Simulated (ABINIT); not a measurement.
Wanted: the native input for an ABINIT 10.8.3 (patched build) run.

```yaml
Task: single point
Functional: HSE06
Potentials_or_basis: SPMS NC PBE v1.0
Cutoff: 599 eV
k_mesh: 3 × 3 × 3
Occupations: fermi-dirac, width 0.05 eV
Spin: no spin polarisation
Share_of_exact_exchange: 0.5
Most_SCF_steps: 60
```

The system is HgS.

```
CELL_PARAMETERS angstrom
0.00000 2.92585 2.92585
2.92585 0.00000 2.92585
2.92585 2.92585 0.00000
ATOMIC_POSITIONS crystal
Hg 0.00000 0.00000 0.00000
S 0.75000 0.75000 0.75000
```

Measurements of this composition are mostly on another form, of space group No. 152.

The input as run:

run.abi

```
# Pseudopotentials
pp_dirpath "./"
pseudos "80_Hg_20_1.9_2.5_pbe_n_v1.0.psp8, 16_S_6_1.8_1.9_pbe_n_v1.0.psp8"

# Structure
acell 3*1.0
rprim
     0.0000000000     5.5290551817     5.5290551817
     5.5290551817     0.0000000000     5.5290551817
     5.5290551817     5.5290551817     0.0000000000
ntypat 2
znucl 80 16
natom 2
typat 1 2
xred
     0.0000000000     0.0000000000     0.0000000000
     0.7500000000     0.7500000000     0.7500000000

# Plane-wave basis
ecut 22.0

# k points
kptopt 1
ngkpt 3 3 3
nshiftk 1
shiftk 0.0 0.0 0.0

# Exchange and correlation
ixc -428
hyb_mixing_sr 0.5

# Bands and occupations
nband 17
occopt 3
tsmear 0.05 eV

# SCF cycle
nstep 60
toldfe 1.0e-7

# Output
iomode 3
prtwf 0
prteig 0
prtebands 0
enunit 1
prtden 1
prtvha 1
prtvclmb 1
prtpot 1
prtelf 1
```

Potentials or basis: SPMS NC PBE v1.0.

Command:

```console
$ mpirun --bind-to none -np 4 abinit run.abi > log 2>&1
```

Results of the run:

```json
{
  "Pressure": "-0.3 GPa",
  "Band gap on the k mesh": "1.31 eV, direct",
  "Valence electrons inside the program's atomic spheres": "Hg 16.50; S 3.87"
}
```

Caveat: the k mesh is coarse (spacing up to 0.62 Å⁻¹), so the values aren't converged, least of all with exact exchange; exact exchange is summed on a coarse mesh, which widens gaps by tenths of an eV; Libxc's HSE differs a little from that of other programs; the potentials were made for another functional, which shifts forces and pressure; spin-orbit coupling is left out, which moves the levels of the heavy elements.

Run time: 3.3 min on 4 MPI ranks on Arm Neoverse V2, on a shared host, peak memory 0.32 GiB a rank.
